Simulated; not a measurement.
# ZrO2: a point defect seen from the nuclei (La on a Zr site)

Wanted: the field gradients around La on a Zr site in ZrO2, cell charge -1, before and after the neighbours move. The cell is a supercell built from a COD entry (perhaps calculated rather than measured). Planned: a single point, then a relaxation, then a check of lower_state_search with shift.

Program: an electronic-structure code. Level of theory: DFT, PBE, plane-wave PAW, default files, scalar-relativistic, as far as a step names no other. These are calculated values, not measurements.

## (1) Starting point

It takes space group P1 (No. 1, triclinic). The conventional cell has a = 8.554 Å, b = 8.554 Å, c = 9.520 Å, α = 108.05°, β = 110.78°, γ = 105.09°. La (site symmetry 1) is surrounded by 7 O at 2.05 to 2.27 Å. Zr (site symmetry 1) is surrounded by 7 O at 2.05 to 2.27 Å. Only part of the 48 independent sites is listed.

Structure file:

```xyz
48
Lattice="-5.9965 5.2023 5.2552 4.3009 -5.2023 5.2552 5.9965 5.2023 -5.2552" Properties=species:S:1:pos:R:3 pbc="T T T"
La    1.2449    0.2065    1.0983
Zr    0.3971    0.2065    6.3535
Zr    1.2449    5.4088    1.0983
Zr    6.3936    0.2065    1.0983
Zr    3.4799    2.8077    1.5293
Zr   -1.6688    8.0100    1.5293
Zr   -2.5165    2.8077    6.7844
Zr   -1.6688    2.8077    1.5293
Zr    3.0560    4.9958    4.1568
Zr    3.9038    4.9958   -1.0983
Zr    3.0560   -0.2065    4.1568
Zr   -2.0927    4.9958    4.1568
Zr    0.8210    2.3946    3.7259
Zr    5.9697   -2.8077    3.7259
Zr    6.8175    2.3946   -1.5293
Zr    5.9697    2.3946    3.7259
O     1.9055    3.9324    2.5183
O     7.0542   -1.2699    2.5183
O     1.9055   -1.2699    2.5183
O     1.0578   -1.2699    7.7734
O     2.8193    1.3313    0.1093
O     1.9715    1.3313    5.3645
O     2.8193    6.5336    0.1093
O     7.9680    1.3313    0.1093
O     2.3954    1.2699    2.7369
O    -2.7533    6.4722    2.7369
O     2.3954    6.4722    2.7369
O     3.2432    6.4722   -2.5183
O     1.4816    3.8710    5.1459
O     2.3294    3.8710   -0.1093
O     1.4816   -1.3313    5.1459
O    -3.6671    3.8710    5.1459
O     0.0637    1.7246    1.8199
O    -0.7840    1.7246    7.0750
O     0.0637    6.9269    1.8199
O     5.2124    1.7246    1.8199
O     4.6611    4.3257    0.8077
O    -0.4876    9.5280    0.8077
O    -1.3354    4.3257    6.0629
O    -0.4876    4.3257    0.8077
O     4.2372    3.4777    3.4353
O     5.0850    3.4777   -1.8199
O     4.2372   -1.7246    3.4353
O    -0.9115    3.4777    3.4353
O    -0.3601    0.8766    4.4474
O     4.7886   -4.3257    4.4474
O     5.6363    0.8766   -0.8077
O     4.7886    0.8766    4.4474
```

Atom 1 of the input is the impurity.

## (2) Single point at the given positions

Input file input.yaml:

```yaml
crystal:
  lattice:
    - [-5.9964618041, 5.2023, 5.2551587544]
    - [4.3009381959, -5.2023, 5.2551587544]
    - [5.9964618041, 5.2023, -5.2551587544]
  atoms:
    - { symbol: La, position: [0.12435, 0.2426, 0.15795] }
    - { symbol: Zr, position: [0.62435, 0.7426, 0.15795] }
    - { symbol: Zr, position: [0.62435, 0.2426, 0.65795] }
    - { symbol: Zr, position: [0.12435, 0.7426, 0.65795] }
    - { symbol: Zr, position: [0.41535, 0.5074, 0.63175] }
    - { symbol: Zr, position: [0.91535, 0.0074, 0.63175] }
    - { symbol: Zr, position: [0.91535, 0.5074, 0.13175] }
    - { symbol: Zr, position: [0.41535, 0.0074, 0.13175] }
    - { symbol: Zr, position: [0.87565, 0.7574, 0.84205] }
    - { symbol: Zr, position: [0.37565, 0.2574, 0.84205] }
    - { symbol: Zr, position: [0.37565, 0.7574, 0.34205] }
    - { symbol: Zr, position: [0.87565, 0.2574, 0.34205] }
    - { symbol: Zr, position: [0.58465, 0.4926, 0.36825] }
    - { symbol: Zr, position: [0.08465, 0.9926, 0.36825] }
    - { symbol: Zr, position: [0.08465, 0.4926, 0.86825] }
    - { symbol: Zr, position: [0.58465, 0.9926, 0.86825] }
    - { symbol: O, position: [0.61755, 0.4641, 0.60245] }
    - { symbol: O, position: [0.11755, 0.9641, 0.60245] }
    - { symbol: O, position: [0.11755, 0.4641, 0.10245] }
    - { symbol: O, position: [0.61755, 0.9641, 0.10245] }
    - { symbol: O, position: [0.13835, 0.2859, 0.40345] }
    - { symbol: O, position: [0.63835, 0.7859, 0.40345] }
    - { symbol: O, position: [0.63835, 0.2859, 0.90345] }
    - { symbol: O, position: [0.13835, 0.7859, 0.90345] }
    - { symbol: O, position: [0.38245, 0.5359, 0.39755] }
    - { symbol: O, position: [0.88245, 0.0359, 0.39755] }
    - { symbol: O, position: [0.88245, 0.5359, 0.89755] }
    - { symbol: O, position: [0.38245, 0.0359, 0.89755] }
    - { symbol: O, position: [0.86165, 0.7141, 0.59655] }
    - { symbol: O, position: [0.36165, 0.2141, 0.59655] }
    - { symbol: O, position: [0.36165, 0.7141, 0.09655] }
    - { symbol: O, position: [0.86165, 0.2141, 0.09655] }
    - { symbol: O, position: [0.3389, 0.20785, 0.20045] }
    - { symbol: O, position: [0.8389, 0.70785, 0.20045] }
    - { symbol: O, position: [0.8389, 0.20785, 0.70045] }
    - { symbol: O, position: [0.3389, 0.70785, 0.70045] }
    - { symbol: O, position: [0.4926, 0.54215, 0.88105] }
    - { symbol: O, position: [0.9926, 0.04215, 0.88105] }
    - { symbol: O, position: [0.9926, 0.54215, 0.38105] }
    - { symbol: O, position: [0.4926, 0.04215, 0.38105] }
    - { symbol: O, position: [0.6611, 0.79215, 0.79955] }
    - { symbol: O, position: [0.1611, 0.29215, 0.79955] }
    - { symbol: O, position: [0.1611, 0.79215, 0.29955] }
    - { symbol: O, position: [0.6611, 0.29215, 0.29955] }
    - { symbol: O, position: [0.5074, 0.45785, 0.11895] }
    - { symbol: O, position: [0.0074, 0.95785, 0.11895] }
    - { symbol: O, position: [0.0074, 0.45785, 0.61895] }
    - { symbol: O, position: [0.5074, 0.95785, 0.61895] }
total_charge: -1
kpoints:
  mp_grid: { grid: [3, 3, 3] }
scf:
  occupations: { method: fermi_dirac, width: 0.01 }
hamiltonian:
  xc: pbe
  pseudopotentials: { kind: paw }
output:
  forces: true
  stress: true
  populations: true
  efg:
    quadrupole_moments_barn: { La: 0.206, Zr: -0.176, O: -0.02558 }
    contact_densities: true
```

Started as:

```sh
$ dft run input.yaml --threads 4 --pin off --max-ram 8192MiB --backend cpu --events-out ev --progress --plain --runs-dir out
```

The program printed:

```text
Warning: RAYON_NUM_THREADS=4 ignored (pool sized by the plan → 4); use --threads N
La: projections on atomic orbitals take those of the free atom [Kr 4d10] 4f0 5s2 5p6 5d1 6s2, of charge +0.00 (hamiltonian.pseudopotentials.projection_atoms); the dataset's partial waves leave at most 1.9e-5 of an orbital's norm unspanned inside its sphere
Zr, La: output.efg is read without spin–orbit coupling, which moves field gradients at and beside such atoms by some per cent and up to a factor of two; PAW files take it under magnetization.noncollinear and magnetization.spin_orbit
Engine: dft, x86_64-unknown-linux-gnu
Pseudopotentials: kind: paw
Pseudopotential: La, paw, valence charge 11, recommended cutoff 420 eV (normal), La.paw
Pseudopotential: Zr, paw, valence charge 12, recommended cutoff 420 eV (normal), Zr.paw
Pseudopotential: O, paw, valence charge 6, recommended cutoff 420 eV (normal), O.paw
Functional definition: PBE
  parameter kappa = 0.804
  parameter beta = 0.06672455060314922
  exchange = pbe_x(kappa = kappa, mu = beta*pi^2/3)
  correlation = pbe_c(beta = beta)
Crystal: 48 atoms, lattice volume = 563.039 Å³
Basis set: ecut = 420 eV, 11017 PW (Γ), exchange–correlation on 128×120×128 points (8 copies of the dense FFT grid, shifted against one another)
Bands: 240, of which v1, the nominal top of the filled ones, is band 192 counted from 1 (191 counted from 0)
Symmetry: 1 space group operations
Space group: P1 (ITA 1), of the structure as read, at distance tolerance 8.3e-5 Å
k-points: 14 of 27 (time reversal used)
Non-local potential: La, projectors of the file, l = 0: 3, l = 1: 2, l = 2: 2, l = 3: 3
Non-local potential: Zr, projectors of the file, l = 0: 3, l = 1: 2, l = 2: 2, l = 3: 2
Non-local potential: O, projectors of the file, l = 0: 2, l = 1: 2, l = 2: 1
PAW form: soft (Blöchl's): semilocal exchange-correlation on the pseudo side does not see the compensation charge
PAW one-centre angular grid: La, 590 points (default); XC on 64 Gauss nodes
PAW one-centre angular grid: Zr, 590 points (default); XC on 64 Gauss nodes
PAW one-centre angular grid: O, 110 points (default); XC on 64 Gauss nodes
Initial density: superposition of atomic densities (neutral atoms scaled as one to the charged cell's electrons: chi_scale 0, normalization atom), corrected by the library's trained network
Initial wavefunctions: pseudopotential atomic-orbital guess
Functional: x = pbe(κ = 0.804, μ = 0.2195149727645171), c = pbe(β = 0.06672455060314922)
SCF iter   1: F=—  HF=-87233.252394 eV  |F-HF|=—  |Δ(HF+E_count)|=         —  Δρ=6.22e-3  dr2=1.49e-1  ethr=1.77e-3  ⟨swp⟩=5.0  Hψ=12161  notcnv=0  defer=444
preconditioner: auto → Resta (q_TF=auto, 2.560 Å⁻¹)  ε∞=4.2  [insulator: Δε(μ)=3.003 eV  Ē_g=16.581 eV  σ=0.010 eV  W_gap=1.00  n_scr=160 (ndim 8)  ℏωp=29.4 eV  f_vac=0.029  D(μ)=0.00/eV (n_scr^D=0)  ε∞_Penn≈4.2]
SCF iter   2: F=—  HF=-87233.225114 eV  |F-HF|=—  |Δ(HF+E_count)|=   2.73e-2  Δρ=2.54e-3  dr2=2.39e-2  ethr=3.88e-5  ⟨swp⟩=2.0  Hψ=5316  notcnv=0  defer=591
SCF iter   3: F=—  HF=-87233.224968 eV  |F-HF|=—  |Δ(HF+E_count)|=   1.45e-4  Δρ=1.24e-3  dr2=6.73e-3  ethr=6.22e-6  ⟨swp⟩=2.1  Hψ=5392  notcnv=0  defer=591
SCF iter   4: F=—  HF=-87233.226274 eV  |F-HF|=—  |Δ(HF+E_count)|=   1.31e-3  Δρ=2.83e-4  dr2=4.54e-4  ethr=1.75e-6  ⟨swp⟩=3.1  Hψ=5539  notcnv=0  defer=591
SCF iter   5: F=—  HF=-87233.226510 eV  |F-HF|=—  |Δ(HF+E_count)|=   2.36e-4  Δρ=2.61e-4  dr2=3.51e-4  ethr=1.18e-7  ⟨swp⟩=2.0  Hψ=4603  notcnv=0  defer=591
SCF iter   6: F=—  HF=-87233.226478 eV  |F-HF|=—  |Δ(HF+E_count)|=   3.27e-5  Δρ=4.59e-5  dr2=1.08e-5  ethr=9.15e-8  ⟨swp⟩=2.0  Hψ=4508  notcnv=0  defer=591
SCF iter   7: F=—  HF=-87233.225714 eV  |F-HF|=—  |Δ(HF+E_count)|=   7.64e-4  Δρ=1.62e-5  dr2=1.45e-6  ethr=2.82e-9  ⟨swp⟩=2.0  Hψ=5232  notcnv=0  defer=591
SCF iter   8: F=—  HF=-87233.225715 eV  |F-HF|=—  |Δ(HF+E_count)|=   6.24e-7  Δρ=1.08e-5  dr2=5.69e-7  ethr=3.77e-10  ⟨swp⟩=2.0  Hψ=4647  notcnv=0  defer=591
SCF iter   9: F=-87233.225715 eV  HF=-87233.225715 eV  |F-HF|=2.73e-8  |Δ(HF+E_count)|=   5.89e-9  Δρ=1.90e-6  dr2=1.96e-8  ethr=2.60e-11  ⟨swp⟩=12.2  Hψ=16207  notcnv=0
SCF 1 converged in 9 iterations: F = -87233.225715 eV  dr2 = 1.96e-8
SCF converged after 9 iterations
Free energy (F): -87233.225715 eV
Harris-Foulkes:  -87233.225715 eV  (|F-HF|=2.73e-8)
Internal energy: -87233.225715 eV  (E = F + TS)
E sigma→0 (E₀):  -87233.225715 eV
Fermi energy:    12.843631 eV
--- Per-component energies (eV) ---
[... 15 lines left out ...]
--- Forces (eV/Å), atoms counted from 1 ---
  atom   1  La     1.49596267    -0.96596985     1.48169201
  atom   2  Zr     0.07376415     0.17741480     0.15576436
  atom   3  Zr     0.00750655     0.07198961     0.13892327
  atom   4  Zr     0.03296035     0.04549664    -0.03139976
  atom   5  Zr    -0.40721696    -0.51252942    -0.13730351
  atom   6  Zr     0.30930147     0.69241589    -0.51692078
[... 42 lines left out ...]
  max |Σ_I F_I| component: 2.86e-5 eV/Å
--- Stress (GPa, compression-positive) ---
        9.702938      -0.441414       0.116398
       -0.441414      10.054342       0.186706
        0.116398       0.186706       9.092825
  P = ⅓ Tr σ = 9.6167 GPa (96.167 kbar)
--- PAW observables at the nuclei: V_zz in 10²¹ V/m², potentials from the cell's mean, atoms counted from 1 ---
  atom   1  La V_zz =   +12.402154   η = 0.0491   by run symmetry: allowed   C_q = +61.7758 MHz
            electrostatic potential = -9882.212088 V   contact ρ = 2247100.299579 e/Å³
  atom   2  Zr V_zz =    +5.102531   η = 0.2233   by run symmetry: allowed   C_q = -21.7146 MHz
            electrostatic potential = -5925.612206 V   contact ρ = 490528.278987 e/Å³
  atom   3  Zr V_zz =    +5.186598   η = 0.1944   by run symmetry: allowed   C_q = -22.0724 MHz
            electrostatic potential = -5925.613469 V   contact ρ = 490528.278614 e/Å³
  atom   4  Zr V_zz =    +5.167702   η = 0.2120   by run symmetry: allowed   C_q = -21.9920 MHz
            electrostatic potential = -5925.600281 V   contact ρ = 490528.243392 e/Å³
  atom   5  Zr V_zz =    +4.497729   η = 0.4716   by run symmetry: allowed   C_q = -19.1408 MHz
            electrostatic potential = -5925.744728 V   contact ρ = 490527.940596 e/Å³
  atom   6  Zr V_zz =    +4.906733   η = 0.4495   by run symmetry: allowed   C_q = -20.8814 MHz
            electrostatic potential = -5925.780315 V   contact ρ = 490528.115350 e/Å³
  atom   7  Zr V_zz =    +4.938425   η = 0.1988   by run symmetry: allowed   C_q = -21.0163 MHz
            electrostatic potential = -5925.754763 V   contact ρ = 490527.963428 e/Å³
  atom   8  Zr V_zz =    +5.439475   η = 0.1915   by run symmetry: allowed   C_q = -23.1486 MHz
            electrostatic potential = -5925.820223 V   contact ρ = 490527.761794 e/Å³
  atom   9  Zr V_zz =    +5.346838   η = 0.1089   by run symmetry: allowed   C_q = -22.7543 MHz
            electrostatic potential = -5925.836446 V   contact ρ = 490527.716114 e/Å³
  atom  10  Zr V_zz =    +5.129715   η = 0.2067   by run symmetry: allowed   C_q = -21.8303 MHz
            electrostatic potential = -5925.567698 V   contact ρ = 490528.238971 e/Å³
  atom  11  Zr V_zz =    +5.519450   η = 0.2010   by run symmetry: allowed   C_q = -23.4889 MHz
            electrostatic potential = -5925.773337 V   contact ρ = 490527.856406 e/Å³
  atom  12  Zr V_zz =    +5.228359   η = 0.4533   by run symmetry: allowed   C_q = -22.2501 MHz
            electrostatic potential = -5925.773080 V   contact ρ = 490527.947540 e/Å³
  atom  13  Zr V_zz =    +5.434122   η = 0.1554   by run symmetry: allowed   C_q = -23.1258 MHz
            electrostatic potential = -5925.806810 V   contact ρ = 490527.866368 e/Å³
  atom  14  Zr V_zz =    +5.417717   η = 0.0905   by run symmetry: allowed   C_q = -23.0560 MHz
            electrostatic potential = -5925.815179 V   contact ρ = 490527.663031 e/Å³
  atom  15  Zr V_zz =    +5.122388   η = 0.4184   by run symmetry: allowed   C_q = -21.7991 MHz
            electrostatic potential = -5925.696088 V   contact ρ = 490528.143428 e/Å³
  atom  16  Zr V_zz =    +5.486425   η = 0.3524   by run symmetry: allowed   C_q = -23.3484 MHz
            electrostatic potential = -5925.694119 V   contact ρ = 490528.053574 e/Å³
  atom  17  O  V_zz =    +1.142240   η = 0.6378   by run symmetry: allowed   C_q = -0.7065 MHz
            electrostatic potential = -627.582412 V   contact ρ = 2156.492137 e/Å³
  atom  18  O  V_zz =    +0.924540   η = 0.5479   by run symmetry: allowed   C_q = -0.5718 MHz
            electrostatic potential = -627.517251 V   contact ρ = 2156.483836 e/Å³
  atom  19  O  V_zz =    -2.877863   η = 0.3803   by run symmetry: allowed   C_q = +1.7800 MHz
            electrostatic potential = -628.344792 V   contact ρ = 2157.614295 e/Å³
  atom  20  O  V_zz =    +1.135453   η = 0.6287   by run symmetry: allowed   C_q = -0.7023 MHz
            electrostatic potential = -627.562390 V   contact ρ = 2156.481566 e/Å³
  atom  21  O  V_zz =    -2.983745   η = 0.2658   by run symmetry: allowed   C_q = +1.8455 MHz
            electrostatic potential = -628.237421 V   contact ρ = 2157.258300 e/Å³
  atom  22  O  V_zz =    +1.085754   η = 0.7773   by run symmetry: allowed   C_q = -0.6716 MHz
            electrostatic potential = -627.573613 V   contact ρ = 2156.494244 e/Å³
  atom  23  O  V_zz =    +1.126324   η = 0.4934   by run symmetry: allowed   C_q = -0.6967 MHz
            electrostatic potential = -627.524202 V   contact ρ = 2156.488156 e/Å³
  atom  24  O  V_zz =    +1.052807   η = 0.5271   by run symmetry: allowed   C_q = -0.6512 MHz
            electrostatic potential = -627.571773 V   contact ρ = 2156.521434 e/Å³
  atom  25  O  V_zz =    -3.659507   η = 0.2810   by run symmetry: allowed   C_q = +2.2635 MHz
            electrostatic potential = -628.150719 V   contact ρ = 2157.051124 e/Å³
  atom  26  O  V_zz =    +0.917949   η = 0.7453   by run symmetry: allowed   C_q = -0.5678 MHz
            electrostatic potential = -627.597958 V   contact ρ = 2156.508947 e/Å³
  atom  27  O  V_zz =    +1.124636   η = 0.2883   by run symmetry: allowed   C_q = -0.6956 MHz
            electrostatic potential = -627.595878 V   contact ρ = 2156.515207 e/Å³
  atom  28  O  V_zz =    +0.977930   η = 0.5616   by run symmetry: allowed   C_q = -0.6049 MHz
            electrostatic potential = -627.507527 V   contact ρ = 2156.497224 e/Å³
  atom  29  O  V_zz =    +1.114164   η = 0.3519   by run symmetry: allowed   C_q = -0.6891 MHz
            electrostatic potential = -627.633903 V   contact ρ = 2156.504435 e/Å³
  atom  30  O  V_zz =    +0.942228   η = 0.7006   by run symmetry: allowed   C_q = -0.5828 MHz
            electrostatic potential = -627.552139 V   contact ρ = 2156.482603 e/Å³
  atom  31  O  V_zz =    +1.027875   η = 0.9233   by run symmetry: allowed   C_q = -0.6358 MHz
            electrostatic potential = -627.572713 V   contact ρ = 2156.482451 e/Å³
  atom  32  O  V_zz =    -1.447105   η = 0.6466   by run symmetry: allowed   C_q = +0.8951 MHz
            electrostatic potential = -628.102601 V   contact ρ = 2157.505160 e/Å³
  atom  33  O  V_zz =    +1.414460   η = 0.6015   by run symmetry: allowed   C_q = -0.8749 MHz
            electrostatic potential = -628.937178 V   contact ρ = 2158.184824 e/Å³
  atom  34  O  V_zz =    +1.097555   η = 0.5164   by run symmetry: allowed   C_q = -0.6789 MHz
            electrostatic potential = -628.053618 V   contact ρ = 2156.789827 e/Å³
  atom  35  O  V_zz =    +1.132754   η = 0.6888   by run symmetry: allowed   C_q = -0.7006 MHz
            electrostatic potential = -628.020760 V   contact ρ = 2156.792665 e/Å³
  atom  36  O  V_zz =    +1.049131   η = 0.4984   by run symmetry: allowed   C_q = -0.6489 MHz
            electrostatic potential = -628.005645 V   contact ρ = 2156.796152 e/Å³
  atom  37  O  V_zz =    +0.968220   η = 0.6325   by run symmetry: allowed   C_q = -0.5989 MHz
            electrostatic potential = -627.980430 V   contact ρ = 2156.790843 e/Å³
  atom  38  O  V_zz =    -2.640589   η = 0.5850   by run symmetry: allowed   C_q = +1.6333 MHz
            electrostatic potential = -628.899923 V   contact ρ = 2158.192884 e/Å³
  atom  39  O  V_zz =    +1.107622   η = 0.5929   by run symmetry: allowed   C_q = -0.6851 MHz
            electrostatic potential = -628.045606 V   contact ρ = 2156.788054 e/Å³
  atom  40  O  V_zz =    +1.075701   η = 0.6087   by run symmetry: allowed   C_q = -0.6653 MHz
            electrostatic potential = -628.044707 V   contact ρ = 2156.787564 e/Å³
  atom  41  O  V_zz =    +1.107006   η = 0.6795   by run symmetry: allowed   C_q = -0.6847 MHz
            electrostatic potential = -628.090226 V   contact ρ = 2156.809475 e/Å³
  atom  42  O  V_zz =    +1.148075   η = 0.6079   by run symmetry: allowed   C_q = -0.7101 MHz
            electrostatic potential = -628.004516 V   contact ρ = 2156.791665 e/Å³
  atom  43  O  V_zz =    +1.132620   η = 0.7318   by run symmetry: allowed   C_q = -0.7005 MHz
            electrostatic potential = -628.126313 V   contact ρ = 2156.789308 e/Å³
  atom  44  O  V_zz =    +0.724971   η = 0.7787   by run symmetry: allowed   C_q = -0.4484 MHz
            electrostatic potential = -628.123242 V   contact ρ = 2156.788602 e/Å³
  atom  45  O  V_zz =    +1.050437   η = 0.5944   by run symmetry: allowed   C_q = -0.6497 MHz
            electrostatic potential = -628.010975 V   contact ρ = 2156.792932 e/Å³
  atom  46  O  V_zz =    -2.918480   η = 0.5647   by run symmetry: allowed   C_q = +1.8051 MHz
            electrostatic potential = -628.681445 V   contact ρ = 2157.611655 e/Å³
  atom  47  O  V_zz =    +0.970116   η = 0.7482   by run symmetry: allowed   C_q = -0.6000 MHz
            electrostatic potential = -628.038642 V   contact ρ = 2156.807279 e/Å³
  atom  48  O  V_zz =    +1.002589   η = 0.5968   by run symmetry: allowed   C_q = -0.6201 MHz
            electrostatic potential = -628.019766 V   contact ρ = 2156.791419 e/Å³
--- Band table (eV; the first three rows and the last of 14) ---
[... 4 lines left out ...]
--- Löwdin populations: 48 sites ---
  site symbol       q [e]
[... 48 lines left out ...]
  spilling = 0.004099 (of n_electrons = 384.000000)
```

Wall time 69 s (4 threads of AMD EPYC 9R14 (Zen 4), shared host); peak memory 3.5 GiB.

The run ends with gap on the mesh 3.02 eV, largest force 5.944 eV/Å, pressure 9.6 GPa.

Like atoms gathered into sites: 12 of 48, those nearest the defect, the farthest of each element and the two largest gradients.

```tsv
site	atoms	distance from the defect (Å)	V_zz (10²¹ V/m²)	η	C_Q (MHz)
La	1	0.00	12.40	0.05	61.8 (¹³⁹La)
O33	33	2.05	1.41	0.60	-0.875 (¹⁷O)
O38	38	2.06	-2.64	0.59	1.63 (¹⁷O)
O19	19	2.15	-2.88	0.38	1.78 (¹⁷O)
O46	46	2.16	-2.92	0.56	1.81 (¹⁷O)
O21	21	2.17	-2.98	0.27	1.85 (¹⁷O)
O32	32	2.24	-1.45	0.65	0.895 (¹⁷O)
O25	25	2.27	-3.66	0.28	2.26 (¹⁷O)
Zr9	9	3.35	5.35	0.11	-22.8 (⁹¹Zr)
Zr11	11	3.58	5.52	0.20	-23.5 (⁹¹Zr)
Zr2	2	5.32	5.10	0.22	-21.7 (⁹¹Zr)
O37	37	5.36	0.97	0.63	-0.599 (¹⁷O)
```

V_zz is the principal component of the electric field gradient with the largest magnitude, η = (V_xx − V_yy)/V_zz and C_Q = eQV_zz/h. Q values from Pyykkö, Mol. Phys. 116, 1328 (2018).

Direction of the V_zz axis (Cartesian unit vector):

```tsv
site	atom	x	y	z
La	1	-0.66	0.00	0.75
Zr2	2	-0.46	0.01	0.89
Zr3	3	-0.46	0.01	0.89
Zr4	4	-0.45	0.00	0.90
Zr5	5	-0.49	0.00	0.87
Zr6	6	-0.43	0.10	0.90
Zr7	7	-0.45	-0.05	0.89
Zr8	8	-0.45	-0.05	0.89
Zr9	9	-0.50	0.12	0.86
Zr10	10	-0.45	0.02	0.89
```

(Part 1 of 3 ends here.)
